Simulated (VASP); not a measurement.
# AlAs: deformation potentials

AlAs, F-43m (no. 216), 2 atoms in the cell. PBE, strained cells; PAW potentials As, Al (PBE set).

Relative volume step: 0.01.

## Input

INCAR.step1:
```
PREC     = Accurate       # precision mode
ENCUT    = 360            # plane-wave cutoff, eV
EDIFF    = 1E-7           # SCF threshold, eV
ISMEAR   = 0              # smearing method
SIGMA    = 0.05           # smearing width, eV
ALGO     = Normal         # electronic algorithm
LREAL    = F              # projectors in reciprocal space
LASPH    = T              # aspherical terms in the spheres
NELM     = 100            # most SCF steps
LWAVE    = F              # write WAVECAR
LCHARG   = F              # write CHGCAR
IBRION   = 2              # ionic algorithm
NSW      = 30             # ionic steps
ISIF     = 3              # what is computed and relaxed
EDIFFG   = -0.005         # ionic threshold
KPAR     = 4             
```

INCAR.step2, as INCAR.step1 but for:
```
- ENCUT = 360
- EDIFF = 1E-7
- IBRION = 2
- NSW = 30
- ISIF = 3
- EDIFFG = -0.005
+ ENCUT = 390
+ EDIFF = 1E-6
```

INCAR.step7, as INCAR.step2 but for:
```
+ IBRION = 2
+ NSW = 15
+ EDIFFG = -0.005
```

KPOINTS.step1:
```
k-points
0
Gamma
  7 7 7
```

KPOINTS.step2:
```
Automatic mesh
0
Gamma
  10 10 10
  0 0 0
```

POSCAR.step1:
```
AlAs
1.0
    0.0000000000      2.8304000000      2.8304000000
    2.8304000000      0.0000000000      2.8304000000
    2.8304000000      2.8304000000      0.0000000000
As Al
1 1
Direct
    0.2500000000      0.2500000000      0.2500000000
    0.0000000000      0.0000000000      0.0000000000
```

POSCAR.step2:
```
AlAs
1.0
    0.0000000000      2.8660300521      2.8660300521
    2.8660300521      0.0000000000      2.8660300521
    2.8660300521      2.8660300521      0.0000000000
As Al
1 1
Direct
    0.2500000000      0.2500000000      0.2500000000
    0.0000000000      0.0000000000      0.0000000000
```

POSCAR.step3:
```
AlAs
1.0
    0.0000000000      2.8755518166      2.8755518166
    2.8755518166      0.0000000000      2.8755518166
    2.8755518166      2.8755518166      0.0000000000
As Al
1 1
Direct
    0.2500000000      0.2500000000      0.2500000000
    0.0000000000      0.0000000000      0.0000000000
```

POSCAR.step4:
```
AlAs
1.0
    0.0000000000      2.8564445958      2.8564445958
    2.8564445958      0.0000000000      2.8564445958
    2.8564445958      2.8564445958      0.0000000000
As Al
1 1
Direct
    0.2500000000      0.2500000000      0.2500000000
    0.0000000000      0.0000000000      0.0000000000
```

POSCAR.step5:
```
AlAs
1.0
    0.0000000000      2.8588649770      2.8803602024
    2.8588649770      0.0000000000      2.8803602024
    2.8588649770      2.8588649770      0.0000000000
As Al
1 1
Direct
    0.2500000000      0.2500000000      0.2500000000
    0.0000000000      0.0000000000      0.0000000000
```

POSCAR.step6:
```
AlAs
1.0
    0.0000000000      2.8731951273      2.8516999019
    2.8731951273      0.0000000000      2.8516999019
    2.8731951273      2.8731951273      0.0000000000
As Al
1 1
Direct
    0.2500000000      0.2500000000      0.2500000000
    0.0000000000      0.0000000000      0.0000000000
```

POSCAR.step7:
```
AlAs
1.0
    0.0143301503      2.8731951273      2.8731951273
    2.8731951273      0.0143301503      2.8731951273
    2.8731951273      2.8731951273      0.0143301503
As Al
1 1
Direct
    0.2500000000      0.2500000000      0.2500000000
    0.0000000000      0.0000000000      0.0000000000
```

POSCAR.step8:
```
AlAs
1.0
   -0.0143301503      2.8588649770      2.8588649770
    2.8588649770     -0.0143301503      2.8588649770
    2.8588649770      2.8588649770     -0.0143301503
As Al
1 1
Direct
    0.2500000000      0.2500000000      0.2500000000
    0.0000000000      0.0000000000      0.0000000000
```

Commands (each step's output is kept before the next begins):
```
cat potpaw_PBE.64/As/POTCAR potpaw_PBE.64/Al/POTCAR > POTCAR
cp INCAR.step1 INCAR
cp KPOINTS.step1 KPOINTS
cp POSCAR.step1 POSCAR
mpirun -np 4 vasp_std > vasp.out
rm WAVECAR CHG
cp INCAR.step2 INCAR
cp KPOINTS.step2 KPOINTS
cp POSCAR.step2 POSCAR
mpirun -np 4 vasp_std > vasp.out
rm WAVECAR CHG
cp POSCAR.step3 POSCAR
mpirun -np 4 vasp_std > vasp.out
rm WAVECAR CHG
cp POSCAR.step4 POSCAR
mpirun -np 4 vasp_std > vasp.out
rm WAVECAR CHG
cp POSCAR.step5 POSCAR
mpirun -np 4 vasp_std > vasp.out
rm WAVECAR CHG
cp POSCAR.step6 POSCAR
mpirun -np 4 vasp_std > vasp.out
rm WAVECAR CHG
cp INCAR.step7 INCAR
cp POSCAR.step7 POSCAR
mpirun -np 4 vasp_std > vasp.out
rm WAVECAR CHG
cp POSCAR.step8 POSCAR
mpirun -np 4 vasp_std > vasp.out
```

## Result

- Gap against ln V (eV): 1.63
- Direct gap at Γ against ln V (eV): -7.77
- Gap under pressure, all axes scaled alike (meV/GPa): -24.2
- b, tetragonal strain (eV): -1.61
- d, trigonal strain (eV): -4.51
- Gap on the mesh run (eV): 1.499
- Modulus for equal scaling of all axes (GPa): 67

Limits: b and d are read from the valence top without spin-orbit coupling.

VASP 6.6.1 took 66 s on 4 cores (Intel Xeon 6975P-C (Granite Rapids)), a shared host.
